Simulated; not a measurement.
## K2AgSb, a database entry at a rescaled volume

```
K Ag Sb
1.0
     5.29874    4.20752    0.00000
     5.29874   -4.20752    0.00000
     0.00000    0.00000   -6.37473
K Ag Sb
4 2 2
Direct
  0.68220 0.97440 0.76000
  0.31780 0.02560 0.26000
  0.97440 0.68220 0.24000
  0.02560 0.31780 0.74000
  0.50230 0.50230 0.00000
  0.49770 0.49770 0.50000
  0.23700 0.76300 0.75000
  0.76300 0.23700 0.25000
```

The numbers come from plane-wave PAW DFT: PBE, no spin polarisation, 420 eV, 4×4×4 Γ-centred k points, fermi-dirac occupations (width 0.1 eV). Nothing was relaxed.

**Question.** Is there a gap, and of what kind?

**Answer.** The gap is 1.18 eV, indirect (the least direct gap found is 1.40 eV). A semilocal functional usually gives too small a gap.

**Question.** Is it stable against the elements?

**Answer.** -0.42 eV an atom against the elements' usual phases (free molecules for gases, crystals otherwise, with no correction for O₂ or N₂), so it is bound against them; other compounds may still compete. Relaxing would lower it.

**Question.** What do density and ELF say about some of the short contacts?

**Answer.** Ag–Sb at 2.73 Å: least valence density 0.36 e/Å³ and ELF 0.41 there. Ag–Ag at 3.19 Å: least valence density 0.14 e/Å³ and ELF 0.17 there. K–Sb at 3.62 Å: least valence density 0.07 e/Å³ and ELF 0.06 there, a closed-shell (ionic or weak) contact. Both are smooth PAW fields, read partly inside the augmentation spheres.

**Question.** Is the cell too large or too small?

**Answer.** The pressure is -0.1 GPa (compression positive), so with the atoms held at these fractions the cell is close to zero pressure.

**Question.** Which atom feels the largest force, and which way?

**Answer.** The largest is on K1 (and as large on other atoms): 0.08 eV/Å, components (-0.03, -0.03, 0.06). It makes 63° with the line to a nearest neighbour, Sb7 at 3.62 Å.

Origin: a database entry at a rescaled volume. Caveats: no spin-orbit coupling, which can shift this gap by tenths of an eV.

Run time: the run behind this (8 atoms in its input) took 2.7 min of wall time on one thread (processor not recorded). The program was a development build.
